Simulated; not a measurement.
Au under changes of volume

One of the cells (17.771 Å³/atom); the others are scaled copies at fixed shape and fractional positions:

```
Au
1.0
     2.90000    0.00000    0.00000
    -1.45000    2.51147    0.00000
     0.00000    0.00000    4.88000
Au
2
Direct
  0.66667 0.33333 0.25000
  0.33333 0.66667 0.75000
```

This isn't the form of Au at room conditions, which is fcc.

| Quantity | Value |
| --- | --- |
| Program | unnamed code |
| Functional | r2SCAN |
| Potentials or basis | all-electron LAPW, scalar-relativistic |
| Cutoff | 245 eV (chosen from the basis error) |
| Basis error allowed | 0.001 eV/atom |
| k mesh | 11 × 11 × 6 |
| Occupations | fermi-dirac, width 0.05 eV |
| Spin | no spin polarisation |

| volume (Å³/atom) | energy over the lowest point (meV/atom) | pressure (GPa) |
| --- | --- | --- |
| 16.705 | ? | ? |
| 17.060 | 6.97 | 5.0 |
| 17.416 | 0.00 | 1.4 |
| 17.771 | 0.37 | -1.7 |
| 18.127 | 7.12 | -4.3 |
| 18.482 | 19.40 | -6.7 |
| 18.837 | 36.50 | -8.7 |

What does the run at 16.705 Å³/atom give?

Energy over the lowest point 22.35 meV/atom; pressure 9.0 GPa.

Worked out: A Birch-Murnaghan fit of order 3 (a polynomial in V^(-2/3)) to the other rows has its minimum at 17.57 Å³/atom with B0 = V·E''(V) = 153 GPa and B' = 5.8 at fixed shape and positions, which overstates the stiffness. It gives 22.30 meV/atom at 16.705 Å³/atom, against the run's 22.35, and -dE/dV = 9.0 GPa, against 9.0.

Energies are extrapolated to zero smearing.

Run times: 7 timed runs behind this (r2SCAN single point; inputs of 2 atoms) took 34 to 51 s of wall time each (median 39 s), on one thread of Intel Xeon at 2.7 GHz. Launch command: `dft run input.yaml --threads 1 --pin off --max-ram 3072MiB --backend cpu --events-out ev --progress --plain --runs-dir out`. The hosts were shared with other jobs. The program was a development build.
